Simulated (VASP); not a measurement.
## Ti2Sn under changes of volume

One of the cells (17.699 Å³/atom); the others are scaled copies at fixed shape and fractional positions:

```
Sn Ti
1.0
     4.69194    0.00000    0.00000
    -2.34597    4.06334    0.00000
     0.00000    0.00000    5.57017
Sn Ti
2 4
Direct
  0.66667 0.33333 0.75000
  0.33333 0.66667 0.25000
  0.00000 0.00000 0.50000
  0.00000 0.00000 0.00000
  0.66667 0.33333 0.25000
  0.33333 0.66667 0.75000
```

| Item | Value |
| --- | --- |
| Program | VASP 6.6.1 |
| Functional | PBEsol |
| Potentials or basis | VASP PAW PBE potentials, release 64 (Sn_d, Ti_sv) |
| Cutoff | 520 eV |
| k mesh | 6 × 6 × 4 |
| Occupations | gaussian, width 0.02 eV |
| Spin | no spin polarisation |

```tsv
volume (Å³/atom)	energy over the lowest point (meV/atom)	pressure (GPa)
16.991	?	?
17.345	3.01	2.6
17.699	0.00	0.0
18.053	2.53	-2.4
18.407	10.05	-4.5
```

Problem. What does the run at 16.991 Å³/atom give?

Solution. Energy over the lowest point 12.18 meV/atom; pressure 5.6 GPa.

Worked out: A Birch-Murnaghan fit of order 2 (a polynomial in V^(-2/3)) to the other rows has its minimum at 17.71 Å³/atom with B0 = V·E''(V) = 125 GPa at fixed shape and positions, which overstates the stiffness. It gives 12.12 meV/atom at 16.991 Å³/atom, against the run's 12.18, and -dE/dV = 5.6 GPa, against 5.6.

Energies are extrapolated to zero smearing.

Caveats: the PAW data sets were made with another functional, which shifts forces and pressure a little.

Timing: 5 timed runs behind this (PBEsol equation of state; inputs of 6 atoms) needed 57 to 65 s of wall time each (median 61 s), on 2 MPI ranks of Intel Xeon Platinum 8259CL (Skylake/Cascade Lake). Launch command: `mpirun -np 2 vasp_std > vasp.out`. The hosts were shared with other jobs.
